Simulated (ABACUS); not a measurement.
TiSe2:

```
Se Ti
1.0
     3.53600    0.00000    0.00000
    -1.76800    3.06227    0.00000
     0.00000    0.00000    6.00400
Se Ti
2 1
Direct
  0.66667 0.33333 0.74480
  0.33333 0.66667 0.25520
  0.00000 0.00000 0.00000
```

- Program: ABACUS 3.10.1
- Task: single point
- Functional: PBE
- Potentials or basis: PseudoDojo NC SR 0.4.1 PBE standard
- Cutoff: 1184 eV
- Density cutoff: 4735 eV
- Basis: plane waves
- k mesh: 9 × 9 × 5
- Occupations: fermi-dirac, width 0.05 eV
- Spin: no spin polarisation

On this cell: pressure 1.5 GPa; largest force 0.065 eV/Å; band gap on the k mesh none (metal or under the smearing width).

The same run follows on a disturbed copy (atoms moved at random, drawn with an rms of 0.05 Å):

```
CELL_PARAMETERS angstrom
3.53600 0.00000 0.00000
-1.76800 3.06227 0.00000
0.00000 0.00000 6.00400
ATOMIC_POSITIONS crystal
Se 0.67909 0.33728 0.74300
Se 0.33424 0.67210 0.25542
Ti 0.99715 0.97833 0.00430
```

Problem. What does the disturbed cell give?

Solution. The energy (extrapolated to zero smearing) moves by +7.1 meV/atom; pressure 1.5 GPa; largest force 0.490 eV/Å; band gap on the k mesh none (metal or under the smearing width).

Forces on the atoms (eV/Å):
```
Se  -0.088 -0.117  0.158
Se   0.173 -0.172  0.229
Ti  -0.084  0.288 -0.387
```

Stress tensor (GPa, compression positive):
```
 1.32 -0.28  0.92
-0.28  0.93 -0.16
 0.92 -0.16  2.11
```

Caveats: this functional lacks dispersion, which binds the layers, so the pressure and a relaxed spacing across them are unreliable (some runs).

Of two timed runs behind this (PBE single point; inputs of 3 atoms), the shorter took 27 s of wall time and the longer 1.7 min, on 4 MPI ranks of Intel Xeon Gold 6455B (Sapphire Rapids). Launch command: `OMP_NUM_THREADS=1 mpirun -np 4 abacus > log`. The hosts were shared with other jobs, which can slow a run.
